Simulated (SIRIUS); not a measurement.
TlCl:

```
Tl Cl
1.0
     0.00000    3.21955    3.21955
     3.21955    0.00000    3.21955
     3.21955    3.21955    0.00000
Tl Cl
1 1
Cartesian
  0.0000 0.0000 0.0000
  3.2196 3.2196 3.2196
```

The cell comes from a database or a generator and needn't be the stable form of this composition.

- Program: SIRIUS 7.10.0
- Task: single point
- Functional: PBE
- Potentials or basis: PseudoDojo 0.4.1 PBE standard (scalar relativistic)
- Cutoff: 849 eV
- Density cutoff: 3397 eV
- k mesh: 7 × 7 × 7
- Occupations: fermi-dirac, width 0.05 eV
- Spin: no spin polarisation

On this cell: pressure 0.8 GPa; largest force zero by symmetry; band gap on the k mesh 2.73 eV.

The same run follows on a disturbed copy (atoms moved at random, drawn with an rms of 0.05 Å):

```xyz
2
Lattice="0.0000 3.2196 3.2196 3.2196 0.0000 3.2196 3.2196 3.2196 0.0000" Properties=species:S:1:pos:R:3 pbc="T T T"
Tl   -0.0150   -0.0442    0.0206
Cl    3.2113    3.2214    3.2508
```

Task: What changes?

Result: The energy moves by +0.3 meV/atom; pressure 0.8 GPa; largest force 0.029 eV/Å; band gap on the k mesh 2.73 eV.

Forces on the atoms (eV/Å):
```
Tl   0.004  0.028  0.006
Cl  -0.004 -0.028 -0.006
```

Caveats: spin-orbit coupling is left out, which as a rule narrows the gap of such compounds by several tenths of an eV; an odd mesh through Γ misses points on the zone boundary, where band edges often lie.

Cost: of two timed runs behind this (PBE single point; inputs of 2 atoms), the shorter took 47 s of wall time and the longer 6.2 min, on one thread of Arm Neoverse V1. The hosts were shared with other jobs.
